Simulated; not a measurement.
## TaSeS: equation of state with r2SCAN

TaSeS:

```
CELL_PARAMETERS angstrom
3.43333 0.00000 0.00000
-1.71666 2.97335 0.00000
0.00000 0.00000 6.39995
ATOMIC_POSITIONS crystal
Ta 0.00000 0.00000 0.01060
Se 0.66667 0.33333 0.74391
S 0.33333 0.66667 0.24549
```

The cell comes from a database or a generator and needn't be the stable form of this composition.

```yaml
Program: an electronic-structure code
Task: equation of state
Functional: r2SCAN
Potentials_or_basis: built-in PAW
Cutoff: 500 eV
Density_cutoff: 2000 eV
k_mesh: 9 × 9 × 4
Occupations: fermi-dirac, width 0.05 eV
Spin: no spin polarisation
```

```
Equilibrium volume                        : 21.44 Å³/atom
Bulk modulus at fixed shape and positions : 120 GPa
Pressure derivative of the bulk modulus   : 4.2
```

Energy against volume, from the lowest point:
```csv
volume (Å³/atom),energy (meV/atom)
20.471,17.53
20.907,4.99
21.342,0.00
21.778,1.81
22.213,9.73
22.649,23.16
23.085,41.54
```

All runs of the series together: 89 s on 2 threads of Intel(R) Xeon(R) Processor @ 2.50GHz (Skylake/Cascade Lake), with other jobs on the host.

Caveat: the cell was scaled at fixed shape and fractional positions, which overstates the stiffness of a crystal with free parameters, most of all of layers and chains; the PAW data sets were made with another functional, which shifts forces and pressure a little. The run has no spin-orbit coupling, so splittings on Ta are missing.
